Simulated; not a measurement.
**MnPt3: the effect of functional**

The system is MnPt3.

```
CELL_PARAMETERS angstrom
3.90000 0.00000 0.00000
0.00000 3.90000 0.00000
0.00000 0.00000 3.90000
ATOMIC_POSITIONS crystal
Pt 0.50000 0.50000 0.00000
Pt 0.50000 0.00000 0.50000
Pt 0.00000 0.50000 0.50000
Mn 0.00000 0.00000 0.00000
```

Alike in all runs:

* Program: an electronic-structure code
* Task: band structure
* Potentials or basis: all-electron LAPW, scalar-relativistic
* Cutoff: 254 eV (chosen from the basis error)
* Basis error allowed: 0.002 eV/atom
* k mesh: 7 × 7 × 7
* Occupations: fermi-dirac, width 0.05 eV
* Spin: collinear spin, ferromagnetic start
* Starting moments: [0.0, 0.0, 0.0, 4.0] μB

```tsv
functional	pressure (GPa)	moment (μB)
PBEsol	-4.9	4.21
LDA	-10.7	4.16
r2SCAN	?	?
```

Q: What does the run with functional r2SCAN give?

A: Pressure 1.3 GPa; moment 4.41 μB.

Timing: 3 timed runs behind this (inputs of 4 atoms) needed 43 to 60 s of wall time each, on 4 threads of Arm Neoverse V2. The hosts were shared, so the times are rough. The program was a development build.
